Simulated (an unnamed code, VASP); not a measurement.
**One calculation of BaO2, two programs**

The input INCAR:

```
PREC = Accurate
ENCUT = 520
EDIFF = 1E-7
ISMEAR = -1
SIGMA = 0.05
LREAL = False
LASPH = True
NELM = 100
ALGO = Normal
ISIF = 2
LWAVE = False
LCHARG = False
GGA = PE
NBANDS = 18
```

Contents of KPOINTS:

```
regular mesh
0
Gamma
  10 10 10
```

File POSCAR:

```
BaO2
1.0
   -1.8751103644      1.8751103644      3.3434930334
    1.8751103644     -1.8751103644      3.3434930334
    1.8751103644      1.8751103644     -3.3434930334
Ba O
1 2
Direct
    0.0000000000      0.0000000000      0.0000000000
    0.6093000000      0.6093000000      0.0000000000
    0.3907000000      0.3907000000      0.0000000000
```

input.yaml

```yaml
crystal:
  lattice:
    - [-1.8751103644, 1.8751103644, 3.3434930334]
    - [1.8751103644, -1.8751103644, 3.3434930334]
    - [1.8751103644, 1.8751103644, -3.3434930334]
  atoms:
    - { symbol: Ba, position: [0.0, 0.0, 0.0] }
    - { symbol: O, position: [0.6093, 0.6093, 0.0] }
    - { symbol: O, position: [0.3907, 0.3907, 0.0] }
hamiltonian:
  xc: pbe
  pseudopotentials: { kind: paw }
kpoints:
  mp_grid: { grid: [10, 10, 10] }
scf:
  occupations: { method: fermi_dirac, width: 0.05 }
output:
  forces: true
  stress: true
  eigenvalues: true
```

Change from the starting cell: volume scaled by 0.96.

Alike in both runs: task single point; functional PBE; k mesh 10 × 10 × 10; occupations fermi-dirac, width 0.05 eV; no spin polarisation.

|  | VASP | unnamed code |
| --- | --- | --- |
| version | VASP 6.6.1 | unnamed code |
| potentials or method | VASP PAW PBE potentials, release 64 (Ba_sv, O) | unnamed-code PAW |
| plane-wave cutoff (eV) | 520 | 420 |
| valence electrons in the cell | 22 | 22 |

The unnamed code gave:

| Property | Result |
| --- | --- |
| gap on the k mesh at the Fermi level (eV) | 2.20 |
| least direct gap on the mesh (eV) | 2.20 |
| pressure (GPa) | 7.0 |
| largest component of the traceless stress (GPa) | 1.71 |
| rms of the force components (eV/Å) | 0.211 |

Which values does VASP return?

gap on the k mesh at the Fermi level (eV): 2.08; least direct gap on the mesh (eV): 2.08; pressure (GPa): 9.6; largest component of the traceless stress (GPa): 2.40; rms of the force components (eV/Å): 0.322.

Atom by atom the forces differ by 0.112 eV/Å (rms over components). With one functional, cell and mesh, what is left measures potentials, basis and numerics.

Caveats: spin-orbit coupling is left out, which moves the levels of the heavy elements; the pressure holds a Pulay correction of +0.5 GPa for the finite cutoff (unnamed code). A k mesh can miss the band edges.

Cost of the runs:

|  | VASP | unnamed code |
| --- | --- | --- |
| wall time | not given | 2.4 s |
| run on | 1 core | 2 threads |
| processor | Intel Xeon Platinum 8488C (Sapphire Rapids) | Arm Neoverse V1 |
| launch command | `mpirun -np 1 vasp_std > vasp.out` | `dft run input.yaml --threads 2 --pin off --max-ram 5120MiB --backend cpu --events-out ev --progress --plain --runs-dir out` |

Each run was timed once on a shared host, so it is rough. A run may also have computed things that aren't shown. The unnamed code was a development build.
